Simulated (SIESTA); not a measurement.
AlP under changes of volume

One of the cells (20.651 Å³/atom); the others are scaled copies at fixed shape and fractional positions:

```
CELL_PARAMETERS angstrom
0.00000 2.74355 2.74355
2.74355 0.00000 2.74355
2.74355 2.74355 0.00000
ATOMIC_POSITIONS crystal
P 0.75000 0.75000 0.75000
Al 0.00000 0.00000 0.00000
```

```yaml
Program: SIESTA 5.4.2
Functional: PBEsol
Potentials_or_basis: PseudoDojo 0.4 standard (PBEsol files)
Basis: DZP (energy shift 0.003 Ry)
Grid_cutoff: 500 Ry
Energy_shift: 0.003 Ry
k_mesh: 8 × 8 × 8
Occupations: fermi-dirac, width 0.05 eV
Spin: no spin polarisation
```

```tsv
volume (Å³/atom)	energy over the lowest point (meV/atom)	pressure (GPa)	gap on the mesh (eV)
19.031	40.59	8.5	1.30
19.436	22.31	6.1	1.34
19.841	?	?	?
20.651	0.00	0.1	1.46
21.056	1.83	-1.5	1.49
21.461	7.60	-3.0	1.52
```

Q: What does the run at 19.841 Å³/atom give?

A: Energy over the lowest point 9.78 meV/atom; pressure 3.9 GPa; gap on the mesh 1.38 eV.

Worked out: A Birch-Murnaghan fit of order 3 (a polynomial in V^(-2/3)) to the other rows has its minimum at 20.68 Å³/atom with B0 = V·E''(V) = 87 GPa and B' = 3.8. It gives 9.79 meV/atom at 19.841 Å³/atom, against the run's 9.78, and -dE/dV = 3.9 GPa, against 3.9. A straight line through the other rows of the gap, of slope 1.86 eV per unit of ln V, gives 1.38 eV, against the run's 1.38.

Energies are extrapolated to zero smearing.

Caveats: the basis of atomic orbitals isn't converged, which shifts pressures, moduli and gaps.

A mesh can miss the band edges.

Time and hardware: 6 timed runs behind this (PBEsol single point; inputs of 2 atoms) took 49 to 70 s of wall time each (median 53 s), on one thread of AMD EPYC 7R43 (Zen 3). Launch command of the longest: `siesta AlP.fdf > AlP.out 2>&1`. The hosts were shared with other jobs.
